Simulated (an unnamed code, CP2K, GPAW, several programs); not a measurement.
# Many methods on one cell: Ta₃O₇F (Cmmm)

An 11-atom cell of Ta₃O₇F (Cmmm) from a materials database, relaxed with r2SCAN in the unnamed code, was computed with several methods. The symmetry is Cmmm (No. 65, orthorhombic); conventional cell a = 6.442 Å, b = 10.710 Å, c = 3.843 Å, 12.05 Å³ an atom. Ta has 6 O at 1.92–1.99 Å; Ta has 6 O at 1.93–2.07 Å and 1 F at 2.12 Å; O has 3 Ta at 1.99–2.07 Å; O has 2 Ta at 1.92 Å; O has 2 Ta at 1.93 Å; F has 2 Ta at 2.12 Å. No spin polarisation and no zero-point or thermal motion.

Space group Cmmm (No. 65). a = 6.442 Å, b = 10.710 Å, c = 3.843 Å, α = 90.00°, β = 90.00°, γ = 90.00°
```tsv
atom	site	symmetry	x	y	z
Ta	2a	mmm	0.0000	0.0000	0.0000
Ta	4i	m2m	0.5000	0.8020	0.0000
O	8p	..m	0.1913	0.8537	0.0000
O	2d	mmm	0.0000	0.0000	0.5000
O	4j	m2m	0.5000	0.8147	0.5000
F	2b	mmm	0.5000	0.0000	0.0000
```

Gaps and times are for a single point on this cell; volume and bulk modulus come from each method's own relaxation or energy curve at fixed shape, which is too stiff where a cell has free coordinates or axes. Times are rough, from shared hosts (Arm Neoverse V1), and each method has its own mesh and cell size. A double dagger marks a value from a curve with shape and coordinates held. Gaps from k meshes are read at a limited set of points (mesh, symmetry points, PBE's band edges), so each method's own least gap may be somewhat smaller. Minimal bases can be far off for gaps. GLLB-SC's gap includes the derivative discontinuity. d marks a direct gap, i an indirect one (no mark: not told apart), a dash a value that wasn't computed or didn't pass its checks.

```csv
method,kind,gap (eV),own volume (Å³/atom),bulk modulus (GPa),atoms computed,processor time
light PBE (260 eV and a coarse mesh),light plane-wave,2.38 i,–,–,11,4 s
PBE,semilocal,2.37 i,12.34,244‡,11,35 s
PBE/SZV (CP2K),small basis,1.20 i,12.46‡,237‡,11,–
r2SCAN,semilocal,2.79 i,12.05,268‡,11,76 s
PBE/DZVP (CP2K),small basis,2.25 i,12.11‡,246‡,11,–
GLLB-SC (GPAW),model potential,4.59,–,–,11,–
```

Against r2SCAN (2.79 eV) and with closed or daggered gaps left aside, the nearest gap at the points sampled is that of light PBE (260 eV and a coarse mesh) (-0.41 eV) and the farthest that of GLLB-SC (GPAW) (+1.80 eV). r2SCAN is only a yardstick of convenience: semilocal gaps usually lie below measured ones, which GLLB-SC and hybrids aim to mend.

Volumes against r2SCAN's: PBE +2.4 %.

Spin-orbit coupling is left out, which matters wherever the heavy atoms make up the band edges.
